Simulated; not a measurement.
**BaGaBO3F2: do the settings matter for the field gradients?**

Cell: a computed structure from the Materials Project (it need not be an observed phase), taken as it stands.

```cif
data_BaGaBO3F2
_symmetry_space_group_name_H-M 'P6_3/m'
_symmetry_Int_Tables_number 176
_cell_length_a 4.9478
_cell_length_b 4.9478
_cell_length_c 9.8662
_cell_angle_alpha 90.000
_cell_angle_beta 90.000
_cell_angle_gamma 120.000
loop_
_atom_site_label
_atom_site_type_symbol
_atom_site_symmetry_multiplicity
_atom_site_Wyckoff_symbol
_atom_site_fract_x
_atom_site_fract_y
_atom_site_fract_z
Ba Ba 2 b 0.0000 0.0000 0.0000
Ga Ga 2 c 0.3333 0.6667 0.2500
B B 2 d 0.6667 0.3333 0.2500
O O 6 h 0.9345 0.6233 0.2500
F F 4 f 0.3333 0.6667 0.4523
```

One atom of each set is listed.

Reference run. Method: Kohn–Sham DFT, PBE, plane waves and PAW, scalar-relativistic, 420 eV cutoff, Γ-centred 5×5×2 k-points, Fermi–Dirac smearing 0.02 eV.

(1) The input is changed as follows: `basis.ecutwfc`: not typed → 200 eV; `scf.occupations.width`: 0.02 → not typed; `scf.occupations.method`: fermi_dirac → tetrahedron_uncorrected. What happens to V_zz (10²¹ V/m²) and η?

Answers

(1) 

```json
{"site": "Ba", "V_zz reference": "0.18", "η reference": "0.00", "V_zz changed": "0.059", "η changed": "0.00"}
{"site": "Ga", "V_zz reference": "5.99", "η reference": "0.00", "V_zz changed": "7.85", "η changed": "0.00"}
{"site": "B", "V_zz reference": "2.41", "η reference": "0.00", "V_zz changed": "1.31", "η changed": "0.00"}
{"site": "O", "V_zz reference": "7.37", "η reference": "0.06", "V_zz changed": "6.11", "η changed": "0.17"}
{"site": "F", "V_zz reference": "6.22", "η reference": "0.00", "V_zz changed": "4.77", "η changed": "0.00"}
```

The largest change of V_zz is on Ga, from 5.99 to 7.85. In per cent, |V_zz| changes by +31 on Ga, -46 on B, -17 on O, -23 on F (all sites that start above 0.5). At these positions the changed run has forces up to 2.7 eV/Å, so its atoms aren't at their own equilibrium. Its pressure is 7 GPa, against 0 GPa in the reference run. SCF iterations: 8 and 10. New warnings: band table not solved further, cutoff below recommended. In the changed run the cutoff of 200 eV lies below the one recommended for these PAW files, so its values aren't converged ones.

On the reference run: Without spin–orbit coupling (the program notes it for Ba) the gradients can shift by some per cent, and by up to a factor of two, as the program warns.

Of two timed runs behind this (inputs of 16 atoms), the shorter needed 8.6 s of wall time and the longer 19 s, on one thread of Arm Neoverse V1. Launch command: `dft run input.yaml --threads 1 --pin off --max-ram 2560MiB --backend cpu --events-out ev --progress --plain --runs-dir out`. The hosts were shared with other jobs. The program was a development build.
